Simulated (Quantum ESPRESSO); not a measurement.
# HgSe (Fm-3m) in Quantum ESPRESSO: equation of state

How stiff is HgSe in PBE, and what volume does it want? The cell is scaled to several volumes.

Everything below comes from runs of Quantum ESPRESSO 7.5. Logs are shortened: lines on timing, memory, paths and dates and some standing lists are left out, and cuts for length are marked.

### 1 The crystal as given

The structure is cubic, space group Fm-3m (No. 225). The conventional cell has a = 5.809 Å, b = 5.809 Å, c = 5.809 Å, α = 90.00°, β = 90.00°, γ = 90.00°. Around Hg (site symmetry m-3m) lie 6 Se at 2.90 Å. Se (site symmetry m-3m) is surrounded by 6 Hg at 2.90 Å.

Measurements of this composition are mostly on another form, of space group No. 216.

### 2 Single point, PBE, 23.04 Å³/atom

File pw.in:

```
&CONTROL
  calculation = 'scf'
  prefix = 'pwscf'
  outdir = './tmp'
  pseudo_dir = './pseudo'
  tprnfor = .true.
  tstress = .true.
  disk_io = 'nowf'
/
&SYSTEM
  ibrav = 0
  nat = 2
  ntyp = 2
  ecutwfc = 60
  ecutrho = 440
  nbnd = 20
  occupations = 'smearing'
  smearing = 'fd'
  degauss = 0.00367493
/
&ELECTRONS
  conv_thr = 4d-10
  electron_maxstep = 120
  mixing_beta = 0.5
/
ATOMIC_SPECIES
Hg   200.5920 Hg_ONCV_PBE-1.0.oncvpsp.upf
Se    78.9710 Se_pbe_v1.uspp.F.UPF
CELL_PARAMETERS angstrom
   0.0000000000    2.8453175664    2.8453175664
   2.8453175664    0.0000000000    2.8453175664
   2.8453175664    2.8453175664    0.0000000000
ATOMIC_POSITIONS crystal
Hg     0.0000000000    0.0000000000    0.0000000000
Se     0.5000000000    0.5000000000    0.5000000000
K_POINTS automatic
8 8 8 0 0 0
```

Potentials or basis: SSSP 1.3 efficiency PBE.

On the command line:

```bash
OMP_NUM_THREADS=1 pw.x -in pw.in > pw.out
```

pw.out:

```text
This program is part of the open-source Quantum ESPRESSO suite
     for quantum simulation of materials; please cite
[... 9 lines left out ...]
     --------------------
     sticks:   dense  smooth     PW     G-vecs:    dense   smooth      PW
     Sum        1759     955    295                48455    19579    3215

     Using Slab Decomposition

     bravais-lattice index     =            0
     lattice parameter (alat)  =       7.6040  a.u.
     unit-cell volume          =     310.8986 (a.u.)^3
     number of atoms/cell      =            2
     number of atomic types    =            2
     number of electrons       =        26.00
     number of Kohn-Sham states=           20
     kinetic-energy cutoff     =      60.0000  Ry
     charge density cutoff     =     440.0000  Ry
     scf convergence threshold =      4.0E-10
     mixing beta               =       0.5000
     number of iterations used =            8  plain     mixing
     Exchange-correlation= SLA  PW   PBE  PBE
                           (   1   4   3   4   0   0   0)

     celldm(1)=   7.604044  celldm(2)=   0.000000  celldm(3)=   0.000000
     celldm(4)=   0.000000  celldm(5)=   0.000000  celldm(6)=   0.000000

     crystal axes: (cart. coord. in units of alat)
               a(1) = (   0.000000   0.707107   0.707107 )
               a(2) = (   0.707107   0.000000   0.707107 )
               a(3) = (   0.707107   0.707107   0.000000 )

     reciprocal axes: (cart. coord. in units 2 pi/alat)
               b(1) = ( -0.707107  0.707107  0.707107 )
               b(2) = (  0.707107 -0.707107  0.707107 )
               b(3) = (  0.707107  0.707107 -0.707107 )

     PseudoPot. # 1 for Hg read from file:
     Hg_ONCV_PBE-1.0.oncvpsp.upf
     Pseudo is Norm-conserving, Zval = 20.0
     Generated using ONCVPSP code by D. R. Hamann
     Using radial grid of 1262 points,  8 beta functions with:
                l(1) =   0
                l(2) =   0
                l(3) =   1
                l(4) =   1
                l(5) =   2
                l(6) =   2
                l(7) =   3
                l(8) =   3

     PseudoPot. # 2 for Se read from file:
     Se_pbe_v1.uspp.F.UPF
     Pseudo is Ultrasoft + core correction, Zval =  6.0
     Generated by new atomic code, or converted to UPF format
     Using radial grid of  877 points,  6 beta functions with:
                l(1) =   0
                l(2) =   0
                l(3) =   1
                l(4) =   1
                l(5) =   2
                l(6) =   2
     Q(r) pseudized with  8 coefficients,  rinner =    1.300   1.300   1.300
                                                       1.300   1.300

     atomic species   valence    mass     pseudopotential
     Hg               20.00   200.59200     Hg( 1.00)
     Se                6.00    78.97100     Se( 1.00)

     48 Sym. Ops., with inversion, found

   Cartesian axes

     site n.     atom                  positions (alat units)
         1        Hg     tau(   1) = (   0.0000000   0.0000000   0.0000000  )
         2        Se     tau(   2) = (   0.7071068   0.7071068   0.7071068  )

     number of k points=    29  Fermi-Dirac smearing, width (Ry)=  0.0037
                       cart. coord. in units 2pi/alat
        k(    1) = (   0.0000000   0.0000000   0.0000000), wk =   0.0039062
        k(    2) = (   0.0883883   0.0883883  -0.0883883), wk =   0.0312500
        k(    3) = (   0.1767767   0.1767767  -0.1767767), wk =   0.0312500
        k(    4) = (   0.2651650   0.2651650  -0.2651650), wk =   0.0312500
        k(    5) = (  -0.3535534  -0.3535534   0.3535534), wk =   0.0156250
        k(    6) = (   0.1767767   0.0000000   0.0000000), wk =   0.0234375
[... 21 lines left out ...]
        k(   28) = (  -0.7071068   0.1767767  -0.0000000), wk =   0.0468750
        k(   29) = (  -0.7071068   0.3535534   0.0000000), wk =   0.0234375

     Dense  grid:    48455 G-vectors     FFT dimensions: (  54,  54,  54)

     Smooth grid:    19579 G-vectors     FFT dimensions: (  40,  40,  40)

     Initial potential from superposition of free atoms

     starting charge      25.9999, renormalised to      26.0000
     Starting wfcs are   14 randomized atomic wfcs +    6 random wfcs

     Self-consistent Calculation

     iteration #  1     ecut=    60.00 Ry     beta= 0.50
     Davidson diagonalization with overlap
     ethr =  1.00E-02,  avg # of iterations =  6.2

     Threshold (ethr) on eigenvalues was too large:
     Diagonalizing with lowered threshold

     Davidson diagonalization with overlap
     ethr =  2.92E-04,  avg # of iterations =  4.2

     total energy              =    -353.72682666 Ry
     estimated scf accuracy    <       0.07399189 Ry

     iteration #  2     ecut=    60.00 Ry     beta= 0.50
     Davidson diagonalization with overlap
     ethr =  2.85E-04,  avg # of iterations =  2.3
[... 43 lines left out ...]
     total energy              =    -353.75082762 Ry
     estimated scf accuracy    <          2.8E-09 Ry

     iteration #  9     ecut=    60.00 Ry     beta= 0.50
     Davidson diagonalization with overlap
     ethr =  1.09E-11,  avg # of iterations =  2.0

     End of self-consistent calculation

          k = 0.0000 0.0000 0.0000 (  2421 PWs)   bands (ev):

  -104.0469 -52.3721 -52.3721 -52.3721  -3.0477   4.0988   4.0988   4.1188
     4.1188   4.1188   9.3967   9.5174   9.5174   9.5174  19.8802  19.8802
    19.8802  20.4094  20.5187  20.5187

          k = 0.0884 0.0884-0.0884 (  2457 PWs)   bands (ev):

  -104.0469 -52.3723 -52.3721 -52.3721  -2.9184   4.0130   4.0130   4.0838
     4.1567   4.1567   7.7131   9.6972   9.6972  11.2427  18.0290  18.9791
    18.9791  20.1694  20.5487  20.5487
[... 13 lines left out ...]
          k =-0.3536-0.3536 0.3536 (  2452 PWs)   bands (ev):

  -104.0469 -52.3733 -52.3723 -52.3723  -1.9528   3.2596   3.5694   3.5694
     4.4017   4.4017   5.3683  10.8527  10.8527  13.3890  15.3447  15.7126
    15.7126  22.2366  23.0786  23.0786

          k = 0.1768 0.0000 0.0000 (  2461 PWs)   bands (ev):

  -104.0469 -52.3723 -52.3722 -52.3722  -2.8813   3.8971   4.0855   4.1208
     4.1501   4.1501   7.8475   9.3630   9.3630  11.8260  17.5646  18.5517
    19.0900  19.0900  22.1305  22.1305

          k = 0.2652 0.0884-0.0884 (  2449 PWs)   bands (ev):

  -104.0469 -52.3726 -52.3722 -52.3722  -2.6241   3.7093   4.0055   4.0244
     4.2059   4.2630   6.8193   9.3983   9.6895  12.8803  15.9751  17.6051
    18.4616  19.5390  21.8944  22.4130
[... 19 lines left out ...]
          k =-0.0884-0.2652 0.2652 (  2449 PWs)   bands (ev):

  -104.0469 -52.3729 -52.3724 -52.3722  -2.3662   3.6507   3.6876   3.9692
     4.2668   4.3511   6.0917   9.1412  10.7268  13.6919  15.1606  16.5790
    17.3970  20.7878  21.4394  23.0594

          k = 0.0000-0.1768 0.1768 (  2449 PWs)   bands (ev):

  -104.0469 -52.3725 -52.3722 -52.3721  -2.7223   3.8518   3.9067   4.0573
     4.1816   4.2458   6.9873   9.1860  10.2567  12.4534  16.8627  17.7174
    17.8145  20.1497  21.3429  21.7339

          k = 0.3536 0.0000 0.0000 (  2429 PWs)   bands (ev):

  -104.0469 -52.3727 -52.3723 -52.3723  -2.5033   3.6458   4.0058   4.1744
     4.2552   4.2552   7.1492   8.9054   8.9054  12.1996  16.5183  17.5180
    19.1608  19.1608  23.9624  24.3200

          k = 0.4419 0.0884-0.0884 (  2437 PWs)   bands (ev):

  -104.0469 -52.3729 -52.3725 -52.3724  -2.2672   3.7127   3.9599   4.0619
     4.3317   4.3846   6.4422   8.8666   8.9498  11.3181  16.8323  17.5726
    18.9858  19.9389  24.1123  24.1868
[... 7 lines left out ...]
          k =-0.0884-0.4419 0.4419 (  2436 PWs)   bands (ev):

  -104.0469 -52.3731 -52.3727 -52.3724  -1.9699   3.6120   3.7125   4.0277
     4.4017   4.4718   5.7095   7.9495  10.0029  12.4986  15.8785  17.2800
    18.1760  21.5800  22.1426  23.9291

          k = 0.0000-0.3536 0.3536 (  2437 PWs)   bands (ev):

  -104.0469 -52.3730 -52.3726 -52.3723  -2.1119   3.5160   3.6473   4.0223
     4.3244   4.4430   6.0043   8.1102  10.6532  13.6143  15.1276  16.5754
    17.5050  21.0846  23.5449  23.6256

          k = 0.5303-0.0000 0.0000 (  2438 PWs)   bands (ev):

  -104.0469 -52.3731 -52.3725 -52.3725  -2.2020   3.9269   4.0890   4.2286
     4.4145   4.4145   6.7656   8.3458   8.3458   9.6008  16.9367  18.9832
    20.1532  20.1532  24.8150  25.7238

          k =-0.0884-0.6187 0.6187 (  2438 PWs)   bands (ev):

  -104.0469 -52.3732 -52.3726 -52.3726  -2.0941   3.9112   4.1316   4.3359
     4.4761   4.6804   6.2748   7.4372   8.4288   9.8694  16.8887  19.3024
    20.0266  20.7108  24.5002  25.5210

          k = 0.0000-0.5303 0.5303 (  2430 PWs)   bands (ev):

  -104.0469 -52.3731 -52.3728 -52.3725  -1.9985   3.8596   3.9175   4.2308
     4.4537   4.6936   6.1969   6.7660   9.0734  11.1347  16.8538  18.8491
    18.9397  20.4102  22.9302  25.8381

          k =-0.7071 0.0000 0.0000 (  2450 PWs)   bands (ev):

  -104.0469 -52.3733 -52.3726 -52.3726  -2.1144   3.8944   4.2512   4.5030
     4.5030   5.0389   6.0456   8.0844   8.0844   8.4309  16.7508  20.1652
    20.9502  20.9502  25.3963  25.9584

          k = 0.3536 0.1768 0.0000 (  2440 PWs)   bands (ev):

  -104.0469 -52.3728 -52.3724 -52.3723  -2.3711   3.6054   3.8896   4.0038
     4.2727   4.3601   6.4214   8.6862  10.0607  12.8706  15.7286  17.3202
    17.8905  20.0374  23.3207  23.4251

          k =-0.2652-0.4419 0.6187 (  2438 PWs)   bands (ev):

  -104.0469 -52.3731 -52.3726 -52.3724  -2.0905   3.6015   3.7316   3.9617
     4.3552   4.4379   5.8432   8.5445   9.9014  12.9177  15.3618  17.4775
    17.7399  20.9059  23.3895  23.8085
[... 13 lines left out ...]
          k =-0.0884-0.4419 0.6187 (  2430 PWs)   bands (ev):

  -104.0469 -52.3731 -52.3728 -52.3725  -1.9941   3.7779   3.9629   4.1095
     4.4656   4.6634   5.9946   7.5342   8.3117  12.1216  16.5254  17.8130
    18.7435  21.4765  23.1382  25.2008

          k = 0.0000-0.3536 0.5303 (  2436 PWs)   bands (ev):

  -104.0469 -52.3730 -52.3728 -52.3725  -1.9826   3.6603   3.8673   4.0533
     4.4281   4.5615   6.0097   7.4700   9.0352  12.9056  15.6848  17.8894
    18.1653  21.8990  22.0861  25.2172

          k =-0.7071 0.1768-0.0000 (  2434 PWs)   bands (ev):

  -104.0469 -52.3732 -52.3727 -52.3726  -2.0470   3.9297   4.0221   4.3172
     4.5031   4.9304   6.4294   6.9222   7.8305  10.7125  17.0456  18.7599
    19.4109  21.5314  24.0698  25.3545

          k =-0.7071 0.3536 0.0000 (  2468 PWs)   bands (ev):

  -104.0469 -52.3729 -52.3729 -52.3726  -1.9756   3.7458   4.0639   4.0639
     4.5031   4.8660   6.6126   7.1785   7.1785  12.7897  16.3636  18.0154
    18.0154  22.8091  22.8091  25.3140

     the Fermi energy is    10.7198 ev

!    total energy              =    -353.75082762 Ry
     estimated scf accuracy    <          8.6E-11 Ry
     smearing contrib. (-TS)   =      -0.00079139 Ry
     internal energy E=F+TS    =    -353.75003624 Ry

     The total energy is F=E-TS. E is the sum of the following terms:
     one-electron contribution =    -182.68518815 Ry
     hartree contribution      =      96.33387289 Ry
     xc contribution           =     -57.18949495 Ry
     ewald contribution        =    -210.20922603 Ry

     convergence has been achieved in   9 iterations

     Forces acting on atoms (cartesian axes, Ry/au):

     atom    1 type  1   force =     0.00000000    0.00000000   -0.00000000
     atom    2 type  2   force =    -0.00000000   -0.00000000    0.00000000

     Total force =     0.000000     Total SCF correction =     0.000000

     Computing stress (Cartesian axis) and pressure

          total   stress  (Ry/bohr**3)                   (kbar)     P=       33.68
   0.00022899  -0.00000000  -0.00000000           33.68       -0.00       -0.00
  -0.00000000   0.00022899  -0.00000000           -0.00       33.68       -0.00
  -0.00000000  -0.00000000   0.00022899           -0.00       -0.00       33.68

=------------------------------------------------------------------------------=
   JOB DONE.
=------------------------------------------------------------------------------=
```

It took 30 s on 1 thread of AMD EPYC 7R13 (Zen 3), shared host; peak memory 0.26 GiB.

Results:

```
Free energy            : -4813.0252 eV
Pressure               : 3.4 GPa
Band gap on the k mesh : none (metal or under the smearing width)
```

### 3 Single point, PBE, 23.53 Å³/atom

Edit pw.in of step 2 so:

```diff
@@ -29,5 +29,5 @@
 CELL_PARAMETERS angstrom
-   0.0000000000    2.8453175664    2.8453175664
-   2.8453175664    0.0000000000    2.8453175664
-   2.8453175664    2.8453175664    0.0000000000
+   0.0000000000    2.8653556743    2.8653556743
+   2.8653556743    0.0000000000    2.8653556743
+   2.8653556743    2.8653556743    0.0000000000
 ATOMIC_POSITIONS crystal
```

Potentials or basis: SSSP 1.3 efficiency PBE.

On the command line:

```bash
OMP_NUM_THREADS=1 pw.x -in pw.in > pw.out
```

Run time: 35 s. Hardware: 1 thread of AMD EPYC 7R13 (Zen 3), shared host; peak memory 0.26 GiB.

The run converged. Its results:

```yaml
Free_energy: -4813.0415 eV
Pressure: 1.9 GPa
Band_gap_on_the_k_mesh: none (metal or under the smearing width)
```

(Continued in part 2 of 2.)
